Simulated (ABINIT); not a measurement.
AlAs:

```
CELL_PARAMETERS angstrom
0.00000 2.83040 2.83040
2.83040 0.00000 2.83040
2.83040 2.83040 0.00000
ATOMIC_POSITIONS crystal
As 0.75000 0.75000 0.75000
Al 0.00000 0.00000 0.00000
```

Base run:

- Program: ABINIT 10.8.3 (patched build)
- Functional: AM05
- Potentials or basis: JTH PAW PBE v2.0
- Cutoff: 490 eV
- k mesh: 8 × 8 × 8
- Occupations: fermi-dirac, width 0.05 eV
- Spin: no spin polarisation

Its results: band gap on the k mesh 1.39 eV, indirect (least direct gap 2.02 eV); pressure 0.9 GPa.

Task: The run is repeated on the same cell with these changes: functional from AM05 to PBE. What comes out?

Result: Band gap on the k mesh 1.44 eV, indirect (least direct gap 2.04 eV); pressure 2.6 GPa.

PBE binds less tightly than AM05, so the same cell stands under more pressure.

Caveats: the PAW data sets were made with another functional, which shifts forces and pressure a little (some runs).

Wall times with 2 atoms in the input: PBE band structure, 47 s; AM05 band structure, 51 s. They ran on one thread of Arm Neoverse V1. Launch command: `abinit run.abi > log 2>&1`. Each time covers all that its run computed. The hosts were shared with other jobs, which can slow a run.
